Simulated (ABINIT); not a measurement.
Runs of ABINIT 10.8.3 (patched build) on In2Au. Symmetry: Fm-3m, No. 225, cubic system. Conventional cell: a = 6.502 Å, b = 6.502 Å, c = 6.502 Å, α = 90.00°, β = 90.00°, γ = 90.00°. Au (site symmetry m-3m) has 8 In at 2.82 Å as nearest neighbours. In (site symmetry -43m) has 4 Au at 2.82 Å as nearest neighbours. 

```csv
task,level,potentials or basis,k mesh,cutoff (eV),fine-grid cutoff,mesh quality,gap on the mesh (eV),pressure (GPa)
single point,LDA,JTH PAW LDA v2.0,6 × 6 × 6,680,1278.94 eV,not flagged,none,-1.1
band structure,LDA,PseudoDojo NC SR LDA v0.4.1 standard,7 × 7 × 7,952,-,not flagged,none,-1.0
single point,LDA,JTH PAW LDA v2.0,3 × 3 × 3,680,1278.94 eV,coarse,none,(a)
band structure,LDA-PZ,JTH PAW LDA v2.0,7 × 7 × 7,680,1278.94 eV,not flagged,none,-1.1
single point,LDA,JTH PAW LDA v2.0,9 × 9 × 9,680,1278.94 eV,not flagged,none,-1.4
single point,LDA,JTH PAW LDA v2.0,4 × 4 × 4,680,1278.94 eV,coarse,none,-1.6
band structure,LDA,JTH PAW LDA v2.0,7 × 7 × 7,680,1278.94 eV,not flagged,none,-1.1
```

Alike in all rows: no spin polarisation; cell as given; smearing fermi-dirac 0.05 eV.

Problem. Estimate the missing entries.

Solution. (a) -2.3.

Caveats: some runs use coarse meshes.

A k mesh can miss the band edges, and the runs leave out spin-orbit coupling on Au, In.

A gap of «none» marks a metal or a gap under the smearing width.

Not every run made on this cell is shown here.

Wall-clock times with 3 atoms in the input: LDA single point (4 runs), 28 s to 2.6 min each; LDA-PZ band structure, 6.8 min; LDA band structure (2 runs), 7.8 to 16 min each. They ran on one thread of Arm Neoverse N1 or Arm Neoverse V1. Launch command: `abinit run.abi > log 2>&1`. Each time covers all that its run computed. The hosts were shared with other jobs, which can slow a run.
